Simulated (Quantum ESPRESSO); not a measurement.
Runs of Quantum ESPRESSO 7.5 on BeSe. It takes space group F-43m (No. 216, cubic). Conventional cell: a = 5.070 Å, b = 5.070 Å, c = 5.070 Å, α = 90.00°, β = 90.00°, γ = 90.00°. Around Se (site symmetry -43m) lie 4 Be at 2.20 Å. Be (site symmetry -43m) has 4 Se at 2.20 Å as nearest neighbours. 

| task | level | potentials or basis | form of the LDA correlation | gap on the mesh (eV) | pressure (GPa) | V0 of scaled cells (Å³/atom) | B0 (GPa) |
| --- | --- | --- | --- | --- | --- | --- | --- |
| equation of state | LDA | GBRV 1.5 LDA | PZ81 | - | - | 16.44 | (a) |
| band structure | LDA | GBRV 1.5 LDA | PZ81 | 2.46 | (b) | - | - |
| single point | PBEsol | GBRV 1.5 PBEsol | - | 2.46 | 3.1 | - | - |
| band structure | PBEsol | GBRV 1.5 PBEsol | - | 2.46 | 3.1 | - | - |
| equation of state | PBEsol | GBRV 1.5 PBEsol | - | - | - | 16.90 | 80 |

Alike in all rows: no spin polarisation; cell as given; k mesh 9 × 9 × 9; cutoff (eV) 612; smearing fermi-dirac 0.05 eV.

Task: Fill in the values left out.

Result: (a) 84; (b) 0.7.

Caveats: the mesh misses the band edges, which the band path finds closer together (some runs); an odd mesh through Γ misses points on the zone boundary, where band edges often lie (some runs); some levels on the path didn't converge (some runs).

A k mesh can miss the band edges, and the runs leave out spin-orbit coupling on Se.

Wall time of the runs with 2 atoms in the input: PBEsol single point, 8.2 s; PBEsol band structure, 13 s; LDA band structure, 13 s; LDA equation of state, 34 s; PBEsol equation of state, 35 s. They ran on 2 MPI ranks of Intel Xeon Platinum 8488C (Sapphire Rapids). Launch command of the longest: `OMP_NUM_THREADS=1 mpirun -n 2 pw.x -nk 2 -in pw.in > pw.out`. Each time covers all that its run computed. The hosts were shared, so the times are rough.
